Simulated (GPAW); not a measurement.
Cu2Se (Berzelianite):

```xyz
3
Lattice="0.0000 2.9200 2.9200 2.9200 0.0000 2.9200 2.9200 2.9200 0.0000" Properties=species:S:1:pos:R:3 pbc="T T T"
Se    0.0000    0.0000    0.0000
Cu    2.9200    2.9200    2.9200
Cu    4.3800    4.3800    4.3800
```

* Program: GPAW 26.7.0
* Task: single point
* Functional: PBE
* Potentials or basis: GPAW PAW data sets (gpaw-data 1.2.1)
* Cutoff: 600 eV
* Basis: pw
* k mesh: 8 × 8 × 8
* Occupations: fermi-dirac, width 0.05 eV
* Spin: no spin polarisation

On this cell: pressure -1.0 GPa; largest force zero by symmetry; band gap on the k mesh none (metal or under the smearing width).

The same run follows on a disturbed copy (atoms moved at random, drawn with an rms of 0.05 Å):

```xyz
3
Lattice="0.0000 2.9200 2.9200 2.9200 0.0000 2.9200 2.9200 2.9200 0.0000" Properties=species:S:1:pos:R:3 pbc="T T T"
Se    0.0164   -0.0151   -0.0005
Cu    2.9514    2.9310    2.9280
Cu    4.3468    4.4383    4.4036
```

**Question.** What does the disturbed cell give?

**Answer.** The energy (extrapolated to zero smearing) moves by +5.0 meV/atom; pressure -0.8 GPa; largest force 0.355 eV/Å; band gap on the k mesh none (metal or under the smearing width).

Forces in eV/Å, atoms in the order of the input:
```
Se  -0.091  0.114  0.007
Cu  -0.146  0.137  0.074
Cu   0.238 -0.250 -0.082
```

Stress tensor (GPa, compression positive):
```
-0.83 -0.25 -0.09
-0.25 -0.84  0.50
-0.09  0.50 -0.73
```

Caveats: with these Cu and Au data sets, volumes or pressures lay over 1.5 % or 2 GPa off other programs in two to four cells of ten; the run has no spin polarisation.

Of two timed runs behind this (PBE single point; inputs of 3 atoms), the shorter needed 27 s of wall time and the longer 4.9 min, on one thread of Arm Neoverse V1 or Arm Neoverse V2. The hosts were shared, so the times are rough.
